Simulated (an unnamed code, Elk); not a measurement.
**unnamed-code LAPW against Elk on LiPt**

```
Li Pt
1.0
     2.72800    0.00000    0.00000
    -1.36400    2.36252    0.00000
     0.00000    0.00000    4.22600
Li Pt
1 1
Direct
  0.00000 0.00000 0.50000
  0.66667 0.33333 0.00000
```

Atoms are numbered in the order listed.

The cell is COD entry 1523302, as deposited and not checked against the literature; nothing was relaxed.

Spin polarisation is left out, and whether a magnetic state lies lower isn't shown here.

No spin–orbit coupling, which matters for the heavy atoms here.

Levels of theory: DFT, PBE, all-electron LAPW, scalar-relativistic (unnamed code); DFT, PBE, all-electron APW+lo, Dirac cores, scalar-relativistic bands (Elk 11.2.3 with local patches).

For LAPW: a Γ-centred 17×17×10 k mesh, Fermi–Dirac smearing of 0.03 eV, basis error target 0.5 meV/atom, no spin polarisation. Elk uses a Γ-centred 12×12×7 k mesh, Fermi–Dirac smearing of 0.0544 eV, R·Kmax = 8 on the mean sphere radius, lmax = 10.

Levels are in eV from the Fermi level of each run, named by the unnamed code's filling and matched by band index.

```
                                         quantity  unnamed    Elk  difference
third level below zero at L (0.500, 0.000, 0.500)  -5.042  -5.090      -0.048
  highest filled level at L (0.500, 0.000, 0.500)  -1.907  -1.952      -0.045
    lowest empty level at L (0.500, 0.000, 0.500)   0.409   0.342      -0.067
     third empty level at L (0.500, 0.000, 0.500)   0.964   0.927      -0.037
third level below zero at K (0.333, 0.333, 0.000)  -3.804  -3.871      -0.067
  highest filled level at K (0.333, 0.333, 0.000)  -3.200  -3.240      -0.040
    lowest empty level at K (0.333, 0.333, 0.000)   3.195   3.145      -0.050
     third empty level at K (0.333, 0.333, 0.000)   6.702   6.654      -0.048
third level below zero at H (0.333, 0.333, 0.500)  -3.773  -3.821      -0.048
  highest filled level at H (0.333, 0.333, 0.500)  -2.036  -2.075      -0.039
    lowest empty level at H (0.333, 0.333, 0.500)   2.583   2.546      -0.037
     third empty level at H (0.333, 0.333, 0.500)   5.683   5.648      -0.035
```

(1) How closely do the listed levels (all under 8 eV) agree, and where least?

Answers

(1) On average within 47 meV; the largest difference is 67 meV, for the third level below zero at K (0.333, 0.333, 0.000). Mesh, smearing or basis can differ between the runs, so the differences give a measure of numerical error and don't rank the programs.

Wall times with 2 atoms in the input: unnamed code, 2.6 min, on one thread of Arm Neoverse N1. The hosts were shared, and the unnamed code was a development build.
